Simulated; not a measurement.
Input and command of a plane-wave DFT calculation:

```yaml
crystal:
  lattice:
    - [-1.8018034931, -3.1208151953, 0.0]
    - [1.8018034931, -3.1208151953, 0.0]
    - [0.0, 0.0, 12.405426426]
  atoms:
    - { symbol: Ti, position: [1.0, 0.0, 0.1837214116] }
    - { symbol: Ti, position: [1.0, 0.0, 0.673645176] }
    - { symbol: Ti, position: [1.0, 0.0, 0.4286832938] }
    - { symbol: Ti, position: [1.0, 0.0, 0.9186070582] }
    - { symbol: As, position: [0.3333333333, 0.3333333333, 0.3062023527] }
    - { symbol: As, position: [0.3333333333, 0.3333333333, 0.7961261171] }
    - { symbol: As, position: [0.6666666667, 0.6666666667, 0.0612404705] }
    - { symbol: As, position: [0.6666666667, 0.6666666667, 0.5511642349] }
basis:
  ecutwfc: 420
kpoints:
  mp_grid: { grid: [15, 15, 4] }
hamiltonian:
  xc: pbesol
scf:
  occupations: { method: gaussian, width: 0.15 }
output:
  forces: true
  stress: true
  eigenvalues: true
```

```bash
dft run input.yaml --threads 2 --pin off --max-ram 5120MiB --backend cpu --events-out ev --progress --plain --runs-dir out
```

Processor: AMD EPYC 7B13 (Zen 3), 2 threads, on a host shared with other jobs.

Q: How long does it run, and how much memory does it take?

A: About 30 s on 2 threads of AMD EPYC 7B13 (Zen 3) (shared host), peak memory 0.89 GiB. It solves 65 bands at 100 k points (the mesh reduced by the symmetry that the task leaves, which can be less than the crystal's) with about 2657 plane waves, in 8 SCF iterations.
